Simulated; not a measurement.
# MgSe under changes of volume

One of the cells (26.301 Å³/atom); the others are scaled copies at fixed shape and fractional positions:

```xyz
4
Lattice="4.2215 0.0000 0.0000 -2.1107 3.6559 0.0000 0.0000 0.0000 6.8167" Properties=species:S:1:pos:R:3 pbc="T T T"
Se    0.0000    2.4373    2.5678
Se    2.1107    1.2186    5.9761
Mg    0.0000    2.4373    6.8052
Mg    2.1107    1.2186    3.3969
```

The cell comes from a database or a generator and needn't be the stable form of this composition.

- Program: an electronic-structure code
- Functional: PBEsol
- Potentials or basis: all-electron LAPW, scalar-relativistic
- Cutoff: 204 eV (chosen from the basis error)
- Basis error allowed: 0.002 eV/atom
- k mesh: 7 × 7 × 4
- Occupations: fermi-dirac, width 0.05 eV
- Spin: no spin polarisation

| volume (Å³/atom) | energy over the lowest point (meV/atom) | pressure (GPa) | gap on the mesh (eV) | largest force (eV/Å) |
| --- | --- | --- | --- | --- |
| 24.723 | 12.60 | 3.0 | 2.79 | 0.020 |
| 25.249 | 4.79 | 1.8 | 2.69 | 0.017 |
| 25.775 | 0.71 | 0.7 | 2.60 | 0.015 |
| 26.301 | 0.00 | -0.3 | 2.52 | 0.012 |
| 26.827 | ? | ? | ? | ? |
| 27.353 | 7.47 | -1.9 | 2.36 | 0.009 |
| 27.879 | 15.06 | -2.7 | 2.28 | 0.007 |

Task: What does the run at 26.827 Å³/atom give?

Result: Energy over the lowest point 2.35 meV/atom; pressure -1.1 GPa; gap on the mesh 2.44 eV; largest force 0.010 eV/Å.

Worked out: A Birch-Murnaghan fit of order 3 (a polynomial in V^(-2/3)) to the other rows has its minimum at 26.15 Å³/atom with B0 = V·E''(V) = 48 GPa and B' = 4.0 at fixed shape and positions, which overstates the stiffness. It gives 2.36 meV/atom at 26.827 Å³/atom, against the run's 2.35, and -dE/dV = -1.1 GPa, against -1.1. A straight line through the other rows of the gap, of slope -4.2 eV per unit of ln V (its deformation potential), gives 2.44 eV, against the run's 2.44.

Energies are extrapolated to zero smearing.

Spin-orbit coupling on Se is left out.

Timing: 7 timed runs behind this (PBEsol single point; inputs of 4 atoms) took 14 to 15 s of wall time each (median 14 s), on 2 threads of Arm Neoverse V2. Launch command: `dft run input.yaml --threads 2 --pin off --max-ram 6144MiB --backend cpu --events-out ev --progress --plain --runs-dir out`. The hosts were shared, so the times are rough. The program was a development build.
